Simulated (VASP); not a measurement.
## LuHO2: single point with PBEsol

The system is LuHO2.

```xyz
8
Lattice="3.3585 0.0000 0.0000 0.0000 4.7291 0.0000 0.0000 0.0000 5.3065" Properties=species:S:1:pos:R:3 pbc="T T T"
Lu    0.0000    3.4118    5.2223
Lu    1.6793    1.3173    2.5690
H     1.6793    0.8876    5.1033
H     0.0000    3.8415    2.4501
O     1.6793    0.0717    4.5149
O     0.0000    2.4379    3.3225
O     0.0000    4.6573    1.8616
O     1.6793    2.2912    0.6692
```

The cell comes from a database or a generator and needn't be the stable form of this composition.

```
Program                : VASP 6.6.1
Task                   : single point
Functional             : PBEsol
Potentials or basis    : VASP PAW PBE potentials, release 64 (Lu, H, O)
Cutoff                 : 520 eV
k mesh                 : 5 × 4 × 3
Occupations            : gaussian, width 0.01 eV
Spin                   : no spin polarisation
Dipole correction      : no
Further INCAR settings : ALGO = Normal; EDIFF = 1e-06; NBANDS = 48
```

```json
{"Pressure": "4.0 GPa", "Largest force": "0.574 eV/Å", "Band gap on the k mesh": "4.34 eV, direct"}
```

Forces in eV/Å, atoms in the order of the input:
```
Lu   0.000  0.098  0.015
Lu   0.000 -0.098  0.015
H    0.000  0.460  0.344
H    0.000 -0.460  0.344
O    0.000 -0.308 -0.283
O    0.000  0.212 -0.077
O    0.000  0.308 -0.283
O    0.000 -0.212 -0.077
```

Stress tensor (GPa, compression positive):
```
3.79 0.00 0.00
0.00 3.98 0.00
0.00 0.00 4.10
```

Levels at points of the mesh, in eV from the valence-band top:
```csv
k point,band 34,band 35,band 36,band 37,band 38,band 39,band 40,band 41,band 42,band 43
"(0.00, 0.00, 0.00)",-0.79,-0.76,-0.26,-0.18,0.00,4.34,4.98,6.41,7.01,7.09
"(0.00, 0.50, 0.00)",-0.95,-0.91,-0.47,-0.38,-0.27,5.75,6.26,7.13,7.29,7.64
```

It took 43 s on 1 thread of Intel(R) Xeon(R) 6975P-C (Granite Rapids), with other jobs on the host, peak memory 0.23 GiB.

Caveat: the PAW data sets were made with another functional, which shifts forces and pressure a little; spin-orbit coupling is left out, which moves the levels of the heavy elements.
